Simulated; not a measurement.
## TiMo: do energies and stresses tell the same story?

Method: DFT PBE, scalar-relativistic, plane waves, PAW.

Cutoff 420 eV; k points 16×16×10 on the computed 2-atom cell (Γ-centred); Gaussian smearing, width 0.10 eV; no spin polarisation.

Relaxed cell: Cmmm, a = 3.184 Å, b = 4.663 Å, c = 4.299 Å, α = 90.00°, β = 90.00°, γ = 90.00°, 2 atoms in the primitive cell. Whether it is the stable form of this composition wasn't checked.

Energies at zero smearing and pressures from the stress tensor, at volumes with shape and atoms relaxed:
```
V (Å³/atom) E − E(first) (meV/atom) P (GPa)
     14.043                     0.00    28.68
     14.521                   -72.06    19.86
     15.000                  -119.62    12.25
     15.479                  -146.03     5.68
     15.957                  -154.17     0.00
     16.436                  -146.50    -4.91
     16.915                  -125.19    -9.15
     17.553                   -78.78   -13.90
```

Question: Check P = −dE/dV between neighbouring volumes, and get the bulk modulus from the pressures alone.

Answer: With 1 eV/Å³ = 160.2 GPa:
```
middle V (Å³/atom)  −ΔE/ΔV (GPa) mean P (GPa)
            14.282        24.115        24.268
            14.761        15.919        16.056
            15.239         8.837         8.966
            15.718         2.724         2.840
            16.197        -2.565        -2.455
            16.676        -7.133        -7.030
            17.234       -11.650       -11.527
```

The two differ by 0.15 GPa at most. The mean of two end pressures misses the average over a step by about ΔV² P″/12, up to 0.11 GPa here; with that taken off 0.05 GPa remains. The stress is the derivative of the free energy, not of the energy at zero smearing, and with free energies 0.00 GPa remains. Around V = 15.957 Å³/atom, the two neighbours give B = −V ΔP/ΔV = 15.957 × 10.59 / 0.957 = 176.5 GPa, against B0 = 175.8 GPa from the Birch–Murnaghan fit of the energies.

Wall-clock times with 2 atoms in the input, where recorded: PBE fixed-volume relaxation (7 runs), 23 to 40 s each; PBE single point, 40 s; PBE cell relaxation, 69 s. They ran on one thread of Arm Neoverse V2. Launch command: `dft run input.yaml --threads 1 --pin off --max-ram 2560MiB --backend cpu --events-out ev --progress --plain --runs-dir out`. Each time covers all that its run computed. The hosts were shared with other jobs. The program was a development build.
